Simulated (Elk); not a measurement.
**ZrS: a single-point run**

Wanted: a converged single-point run for ZrS, and a check of what comes out.

The COD entry's cell or inner coordinates are ideal or old and differ from later refinements, so a difference from it is no clean test against experiment.

Computed with Elk 11.2.3 with local patches (DFT, LDA (Perdew-Wang), all-electron APW+lo, Dirac cores, scalar-relativistic bands, unless a step's input says otherwise).

1 further run of the same task is left out (set aside as unsound or not needed).

### Step 1. The starting structure

It takes space group Fm-3m (No. 225, cubic). The conventional cell has a = 5.250 Å, b = 5.250 Å, c = 5.250 Å, α = 90.00°, β = 90.00°, γ = 90.00°. Around Zr (site symmetry m-3m) lie 6 S at 2.62 Å. S (site symmetry m-3m) is surrounded by 6 Zr at 2.62 Å.

Coordinates:

```xyz
2
Lattice="0.0000 2.6250 2.6250 2.6250 0.0000 2.6250 2.6250 2.6250 0.0000" Properties=species:S:1:pos:R:3 pbc="T T T"
Zr    0.0000    0.0000    0.0000
S     2.6250    2.6250    2.6250
```

### Step 2. The calculation

Contents of elk.in:

```
tasks
  0

xctype
  3

rgkmax
  7.0

gmaxvr
  12.0

lmaxapw
  8

lmaxo
  6

lmaxi
  3

nrmtscf
  1.5

nempty
  10

epspot
  1e-06

epsengy
  1e-05

maxscl
  80

lradstp
  4

swidth
  0.001

sppath
  './'

avec
  0.00000000000 4.96053107714 4.96053107714
  4.96053107714 0.00000000000 4.96053107714
  4.96053107714 4.96053107714 0.00000000000

atoms
  2
  'Zr.in'
  1
  0.000000000000 0.000000000000 0.000000000000   0.000 0.000 0.000
  'S.in'
  1
  0.500000000000 0.500000000000 0.500000000000   0.000 0.000 0.000

ngrid
  7 7 7
```

Contents of Zr.in:

```
 'Zr'                                       : spsymb
 'zirconium'                                : spname
  -40.0000                                  : spzn
   166291.1793                              : spmass
  0.316228E-06    2.5500    45.9575    600    : rminsp, rmt, rmaxsp, nrmt
  14                                        : nstsp
   1   0   1   2.00000  T                   : nsp, lsp, ksp, occsp, spcore
   2   0   1   2.00000  T
   2   1   1   2.00000  T
   2   1   2   4.00000  T
   3   0   1   2.00000  T
   3   1   1   2.00000  T
   3   1   2   4.00000  T
   3   2   2   4.00000  T
   3   2   3   6.00000  T
   4   0   1   2.00000  F
   4   1   1   2.00000  F
   4   1   2   4.00000  F
   4   2   2   2.00000  F
   5   0   1   2.00000  F
   1                                        : apword
    0.1500   0  F                           : apwe0, apwdm, apwve
   0                                        : nlx
   5                                        : nlorb
   0   2                                    : lorbl, lorbord
    0.1500   0  F                           : lorbe0, lorbdm, lorbve
    0.1500   1  F
   1   2                                    : lorbl, lorbord
    0.1500   0  F                           : lorbe0, lorbdm, lorbve
    0.1500   1  F
   2   2                                    : lorbl, lorbord
    0.1500   0  F                           : lorbe0, lorbdm, lorbve
    0.1500   1  F
   0   2                                    : lorbl, lorbord
    0.1500   0  F                           : lorbe0, lorbdm, lorbve
   -2.0002   0  T
   1   2                                    : lorbl, lorbord
    0.1500   0  F                           : lorbe0, lorbdm, lorbve
   -1.1708   0  T
```

Contents of S.in:

```
 'S'                                        : spsymb
 'sulphur'                                  : spname
  -16.0000                                  : spzn
   58450.91931                              : spmass
  0.500000E-06    2.1500    35.5775    400    : rminsp, rmt, rmaxsp, nrmt
   7                                        : nstsp
   1   0   1   2.00000  T                   : nsp, lsp, ksp, occsp, spcore
   2   0   1   2.00000  T
   2   1   1   2.00000  T
   2   1   2   4.00000  T
   3   0   1   2.00000  F
   3   1   1   2.00000  F
   3   1   2   2.00000  F
   1                                        : apword
    0.1500   0  F                           : apwe0, apwdm, apwve
   0                                        : nlx
  4    : nlorb
   0   2                                    : lorbl, lorbord
    0.1500   0  F                           : lorbe0, lorbdm, lorbve
    0.1500   1  F
   1   2                                    : lorbl, lorbord
    0.1500   0  F                           : lorbe0, lorbdm, lorbve
    0.1500   1  F
   0   2                                    : lorbl, lorbord
    0.1500   0  F                           : lorbe0, lorbdm, lorbve
   -0.6346   0  T
   2   2
    0.3000   0  F
    0.3000   1  F
```

Launch:

```sh
> OMP_NUM_THREADS=1 elk
```

Q: Will this input give a usable result? If not, why, and what should change?

Nothing was computed: the input was turned down at the start. The line that matters: «Error(readinput): invalid block name : ngrid  »

One keyword is written wrongly, so the input can't be read.

Remedy: correct the name of the key.
